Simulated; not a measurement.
Crystal: LaAs.

```xyz
2
Lattice="0.0000 3.0755 3.0755 3.0755 0.0000 3.0755 3.0755 3.0755 0.0000" Properties=species:S:1:pos:R:3 pbc="T T T"
La    3.0755    3.0755    3.0755
As    0.0000    0.0000    0.0000
```

- Program: an electronic-structure code
- Task: single point
- Functional: PBE
- Potentials or basis: built-in PAW
- Cutoff: 420 eV (not typed: the program's choice for these potentials)
- k mesh: 8 × 8 × 8
- Occupations: fermi-dirac, width 0.05 eV
- Spin: no spin polarisation

On this cell: pressure 1.5 GPa; largest force zero by symmetry; band gap on the k mesh none (metal or under the smearing width).

The same run follows on a disturbed copy (atoms moved at random, drawn with an rms of 0.05 Å):

```
CELL_PARAMETERS angstrom
0.00000 3.07550 3.07550
3.07550 0.00000 3.07550
3.07550 3.07550 0.00000
ATOMIC_POSITIONS crystal
La 0.49137 0.49363 0.50858
As 0.00824 0.99519 0.00757
```

**Question.** What changes?

**Answer.** The energy (extrapolated to zero smearing) moves by +3.7 meV/atom; pressure 1.5 GPa; largest force 0.209 eV/Å; band gap on the k mesh none (metal or under the smearing width).

Forces in eV/Å, atoms in the order of the input:
```
La   0.005  0.136  0.159
As  -0.005 -0.136 -0.159
```

Stress tensor (GPa, compression positive):
```
 1.38  0.00  0.00
 0.00  1.57 -0.07
 0.00 -0.07  1.63
```

Of two timed runs behind this (PBE single point; inputs of 2 atoms), the shorter took 1.3 s of wall time and the longer 20 s, on one thread of Intel Xeon at 2.3 GHz. Launch command: `dft run input.yaml --threads 1 --pin off --max-ram 3584MiB --backend cpu --events-out ev --progress --plain --runs-dir out`. The hosts were shared, and the program was a development build.
